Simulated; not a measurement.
A first try at a convergence test of the k-point mesh of WS₂, space group P-3m1, using the DFT code, driven from Python.

`kconv_ws2.py`:
```python
"""k-point test for WS2."""

import csv

import dft as az

SETTINGS = {
    "occupations": "fermi_dirac",
    "functional": "PBEsol",
}

system = (
    az.Lattice.of([3.18320856, 0.0, 0.0], [-1.59160428, 2.75673948, 0.0], [0.0, 0.0, 23.66876325])
    .atom("W", [1 / 3, 2 / 3, 0.63731754])
    .atom("W", [2 / 3, 1 / 3, 0.36268246])
    .atom("S", [1 / 3, 2 / 3, 0.29681611])
    .atom("S", [2 / 3, 1 / 3, 0.57144183])
    .atom("S", [1 / 3, 2 / 3, 0.42855817])
    .atom("S", [2 / 3, 1 / 3, 0.70318389])
)

setup = system.calculation()
setup = setup.pseudopotentials("paw")
setup = setup.basis(41 * az.Ry)
setup = setup.occupations(SETTINGS["occupations"])
setup = setup.functional(SETTINGS["functional"])

rows = []
for value in [(3, 3, 1), (4, 4, 1), (5, 5, 1), (6, 6, 1), (8, 8, 1), (10, 10, 2)]:
    rep = setup.kpoints(mesh=value).run(threads=1).report
    rows.append((value, rep["free_energy_ev"] / len(rep["lattice"]["sites"]), rep.n_iterations, rep["n_kpoints"]))

with open("kconv.csv", "w", newline="") as handle:
    writer = csv.writer(handle)
    writer.writerow(["mesh", "F/atom (eV)", "iterations", "k-points"])
    writer.writerows([round(v, 5) if isinstance(v, float) else v for v in row] for row in rows)

# the last row is the reference
for row in rows[:-1]:
    shift = 1000 * (row[1] - rows[-1][1])
    print(f"{row[0]}: {shift:+.2f} meV/atom" + ("  (within 2 meV)" if abs(shift) < 2 else ""))
```

Running `python kconv_ws2.py` prints:
```text
Traceback (most recent call last):
  File "kconv_ws2.py", line 31, in <module>
    rows.append((value, rep["free_energy_ev"] / len(rep["lattice"]["sites"]), rep.n_iterations, rep["n_kpoints"]))
                                                                              ^^^^^^^^^^^^^^^^
AttributeError: 'dict' object has no attribute 'n_iterations'
```

What is wrong, and how is it mended?

The fault: the report is a dict and is read by key. The correction:

The script, `kconv_ws2.py`:
```python
"""k-point test for WS2."""

import csv

import dft as az

SETTINGS = {
    "occupations": "fermi_dirac",
    "functional": "PBEsol",
}

system = (
    az.Lattice.of([3.18320856, 0.0, 0.0], [-1.59160428, 2.75673948, 0.0], [0.0, 0.0, 23.66876325])
    .atom("W", [1 / 3, 2 / 3, 0.63731754])
    .atom("W", [2 / 3, 1 / 3, 0.36268246])
    .atom("S", [1 / 3, 2 / 3, 0.29681611])
    .atom("S", [2 / 3, 1 / 3, 0.57144183])
    .atom("S", [1 / 3, 2 / 3, 0.42855817])
    .atom("S", [2 / 3, 1 / 3, 0.70318389])
)

setup = system.calculation()
setup = setup.pseudopotentials("paw")
setup = setup.basis(41 * az.Ry)
setup = setup.occupations(SETTINGS["occupations"])
setup = setup.functional(SETTINGS["functional"])

rows = []
for value in [(3, 3, 1), (4, 4, 1), (5, 5, 1), (6, 6, 1), (8, 8, 1), (10, 10, 2)]:
    rep = setup.kpoints(mesh=value).run(threads=1).report
    rows.append((value, rep["free_energy_ev"] / len(rep["lattice"]["sites"]), rep["n_iterations"], rep["n_kpoints"]))

with open("kconv.csv", "w", newline="") as handle:
    writer = csv.writer(handle)
    writer.writerow(["mesh", "F/atom (eV)", "iterations", "k-points"])
    writer.writerows([round(v, 5) if isinstance(v, float) else v for v in row] for row in rows)

# the last row is the reference
for row in rows[:-1]:
    shift = 1000 * (row[1] - rows[-1][1])
    print(f"{row[0]}: {shift:+.2f} meV/atom" + ("  (within 2 meV)" if abs(shift) < 2 else ""))
```

With that change:

`python kconv_ws2.py` gives:
```text
(3, 3, 1): +8.26 meV/atom
(4, 4, 1): -18.62 meV/atom
(5, 5, 1): +0.06 meV/atom  (within 2 meV)
(6, 6, 1): +0.90 meV/atom  (within 2 meV)
(8, 8, 1): +0.08 meV/atom  (within 2 meV)
```

`kconv.csv`, as written:
```csv
mesh,F/atom (eV),iterations,k-points
"(3, 3, 1)",-4009.67641,9,3
"(4, 4, 1)",-4009.70328,8,4
"(5, 5, 1)",-4009.6846,8,5
"(6, 6, 1)",-4009.68377,8,7
"(8, 8, 1)",-4009.68458,8,10
"(10, 10, 2)",-4009.68466,8,28
```

What to keep in mind:
- No spin polarisation was allowed.
- The cell holds layers, chains or clusters in vacuum, no bulk phase.
- Points of the mesh across the vacuum add cost only.
- Spin-orbit coupling, which matters for elements this heavy, is left out.
- The structure comes from a database of computed cells and needn't be a stable or known phase.
- Shifts are counted from the finest mesh, which is itself no proven limit.
- The whole script took 31 s on 1 thread of Arm Neoverse V1 (shared host), peak memory 0.61 GiB.
